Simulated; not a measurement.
Relaxed bulk Hf3N2:

```cif
data_structure
_symmetry_space_group_name_H-M 'R-3m:H'
_symmetry_Int_Tables_number 166
_cell_length_a 3.1933
_cell_length_b 3.1933
_cell_length_c 23.1246
_cell_angle_alpha 90.000
_cell_angle_beta 90.000
_cell_angle_gamma 120.000
_cell_volume 204.22
loop_
_atom_site_label
_atom_site_type_symbol
_atom_site_symmetry_multiplicity
_atom_site_Wyckoff_symbol
_atom_site_fract_x
_atom_site_fract_y
_atom_site_fract_z
_atom_site_occupancy
Hf1 Hf 6 c 0.00000 0.00000 0.77898 1
Hf2 Hf 3 a 0.00000 0.00000 0.00000 1
N1 N 6 c 0.66667 0.33333 0.94446 1
```

Miller indices refer to the conventional cell of R-3m (No. 166), a = 3.193 Å, b = 3.193 Å, c = 23.125 Å, α = 90.00°, β = 90.00°, γ = 120.00°.

All numbers below come from an electronic-structure code, DFT PBEsol, scalar-relativistic, plane waves, PAW. Cutoff 420 eV, Gaussian smearing of 0.10 eV, no spin polarisation. A dipole correction acts along the normal.

The slab isn't stoichiometric, so its surface energy depends on the chemical potentials; it is given with the excess atoms taken from the element's standard state, a limit at which the compound may itself be unstable, so the figure can be too low. The slab's middle planes relax by over 3 % too, so it holds no bulk-like region.

A relaxed slab with low-index faces, about a nanometre thick, has these properties:

```json
{
 "Surface energy with the excess atoms taken from the elements": "0.02 J/m²",
 "Work function": "6.20 eV"
}
```

Problem. Which low-index plane was cut, and which atoms end it?

Solution. The (001) plane, with N in the top plane and N in the bottom one as cut, before relaxation. The planes from bottom to top: N, Hf, N, Hf, Hf, N, Hf, N.

Spin-orbit coupling is left out, which matters for the bands of heavy elements.

Time and hardware: 6 of the runs behind this (inputs of 2 to 8 atoms) needed 1.2 s to 8.6 min of wall time each (median 39 s), on 1 to 4 threads of various Intel Xeon processors (where recorded). Among them: PBEsol single point (2 runs, 5 to 8 atoms), 21 to 57 s each on one thread; PBEsol relaxation (8 atoms), 6.4 min on one thread; PBEsol cell relaxation (5 atoms), 8.6 min on 2 threads. This isn't a like-for-like benchmark. Some hosts were shared, and the program was a development build.
